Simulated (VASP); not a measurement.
Wanted: the native input for a VASP 6.6.1 run.

```yaml
Task: single point
Functional: PBE
Potentials_or_basis: VASP PAW PBE potentials, release 64 (Ta_sv_GW, S_GW)
Cutoff: 450 eV
k_mesh: 4 × 4 × 3
Occupations: gaussian, width 0.02 eV
Spin: no spin polarisation
Further_INCAR_settings: ALGO = Normal; EDIFF = 1e-06
```

The structure of TaS lies in POSCAR:

```
TaS
1.0
    3.2808899246      0.0000000000      0.0000000000
   -1.6404449623      2.8413340218      0.0000000000
    0.0000000000      0.0000000000      3.3327070000
Ta S
1 1
Direct
    0.6666666667      0.3333333333      0.0000000000
    0.0000000000      0.0000000000      0.5000000000
```

The cell comes from a database or a generator and needn't be the stable form of this composition.

These files were run (other wordings do the same):

INCAR

```
SYSTEM = TaS
PREC = Accurate
ENCUT = 450
EDIFF = 1E-6
ISMEAR = 0
SIGMA = 0.02
LREAL = .False.
LASPH = .True.
NELM = 80
ALGO = Normal
ISIF = 2
LWAVE = .False.
LCHARG = .False.
GGA = PE
```

KPOINTS

```
Automatic mesh
0
Gamma
  4 4 3
  0 0 0
```

Potentials or basis: VASP PAW PBE potentials, release 64 (Ta_sv_GW, S_GW).

Run with:

```console
$ cat potpaw_PBE.64/Ta_sv_GW/POTCAR potpaw_PBE.64/S_GW/POTCAR > POTCAR
$ mpirun -np 1 vasp_std > vasp.out
```

Results of the run:

```
Pressure               : -0.1 GPa
Band gap on the k mesh : none (metal or under the smearing width)
```

Caveat: the k mesh is coarse (spacing up to 0.63 Å⁻¹), so the values aren't converged.

It took 4.5 s on 1 thread of AMD EPYC 9R14 (Zen 4) (shared host), peak memory 0.11 GiB.
